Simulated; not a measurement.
**Structures of WS₂: which is lowest?**

Plane-wave DFT with scalar-relativistic PAW potentials, cutoff 420 eV, Γ-centred meshes chosen by cell and gap, Gaussian smearing with energies taken to zero width. Every cell was relaxed (cell and atoms) in a run of its own, within the symmetry of its start. Functional: PBE+D3(BJ).

Relaxed structures (starts from databases or built by putting these elements on another compound's sites):
A. P-6m2, 9 atoms in the computed cell, a = 3.154 Å, c = 18.811 Å; sites (symmetry × multiplicity) W -6m2 × 1 + 3m. × 2, S 3m. × 2 + 3m. × 2 + 3m. × 2; start: database
B. P-6m2, 3 atoms in the computed cell, a = 3.155 Å, c = 6.655 Å; sites (symmetry × multiplicity) W -6m2 × 1, S 3m. × 2; start: built
C. P6_3/mmc, 12 atoms in the computed cell, a = 3.154 Å, c = 12.145 Å; sites (symmetry × multiplicity) W -6m2 × 2, S 3m. × 4; start: database

Rank them by energy. Could pressure change the order?

```csv
structure,group,E − E(lowest) (meV/atom),V (Å³/atom),gap on mesh (eV)
C,P6_3/mmc,0.0,17.44,0.89
A,P-6m2,10.9,18.01,0.99
B,P-6m2,33,19.12,1.28
```

C is lowest, 11 meV/atom under A. The lowest is also the densest of these, so pressure wouldn't bring one of the others in at first order. Other structures may lie lower than all of these, and vibrations aren't counted.

Spin-orbit coupling is left out, which matters for the bands of heavy elements.

Time and hardware: 3 timed runs behind this (PBE+D3(BJ) cell relaxation; inputs of 3 to 12 atoms) took 15 to 65 s of wall time each, on 1 to 4 threads of various Arm Neoverse and Intel Xeon processors. Launch command of the longest: `dft run input.yaml --threads 1 --pin off --max-ram 2560MiB --backend cpu --events-out ev --progress --plain --runs-dir out`. The hosts were shared, so the times are rough. The program was a development build.
